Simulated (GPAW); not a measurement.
Here is a GPAW 26.7.0 calculation.

File run.py:

```python
from ase import Atoms
from ase.eos import EquationOfState
from ase.io import Trajectory
from ase.units import GPa
from ase.parallel import parprint
from gpaw import GPAW, PW

atoms = Atoms(['Fe'],
              cell=[[0.0, 1.9417396906, 1.9651051623],
                    [1.4984397099, 0.0, 1.9651051623],
                    [1.4984397099, 1.9417396906, 0.0]],
              scaled_positions=[[0.0, 0.0, 0.0]],
              pbc=True)
atoms.set_initial_magnetic_moments([3.0])

traj = Trajectory('eos.traj', 'w')
volumes, energies = [], []
for x in [0.94, 0.96, 0.98, 1.0, 1.02, 1.04, 1.06]:
    a = atoms.copy()
    a.set_cell(atoms.cell * x**(1 / 3), scale_atoms=True)
    calc = GPAW(mode=PW(600),
                xc='MGGA_X_R2SCAN+MGGA_C_R2SCAN',
                kpts={'size': (10, 10, 10), 'gamma': True},
                occupations={'name': 'fermi-dirac', 'width': 0.05},
                nbands=12,
                convergence={'density': 1e-05, 'energy': 1e-05},
                maxiter=150,
                txt=f'eos-{x:.2f}.txt')
    a.calc = calc
    energies.append(a.get_potential_energy(force_consistent=True))
    volumes.append(a.get_volume())
    p = -a.get_stress()[:3].mean() / GPa
    calc.write(f'eos-{x:.2f}.gpw')
    traj.write(a)
    parprint(f'{x:.2f} {volumes[-1]:10.4f} A^3 {energies[-1]:14.6f} eV {p:9.3f} GPa', flush=True)

v0, e0, B = EquationOfState(volumes, energies, eos='birchmurnaghan').fit()
parprint(f'V0 = {v0:.4f} A^3, E0 = {e0:.6f} eV, B0 = {B / GPa:.2f} GPa')
```

Potentials or basis: GPAW PAW data sets (gpaw-data 1.2.1), pw.

The run is started by

```console
$ OMP_NUM_THREADS=1 mpirun -n 4 gpaw python run.py
```

(1) What does it give for the bulk modulus at fixed shape and positions?

(2) Estimate the equilibrium volume.

Results:

(1) 178 GPa (rough).

(2) 12.01 Å³/atom (rough: see the caveat).

Caveat: the fit is doubtful: noisy points or a state that changes with volume; the cell was scaled at fixed shape and fractional positions, which overstates the stiffness of a crystal with free parameters, most of all of layers and chains; the PAW data sets were made with another functional, which shifts forces and pressure a little.

Run time: the r2SCAN equation of state behind this needed 3.4 min of wall time on 4 MPI ranks of Arm Neoverse V2. The host was shared, so the time is rough.
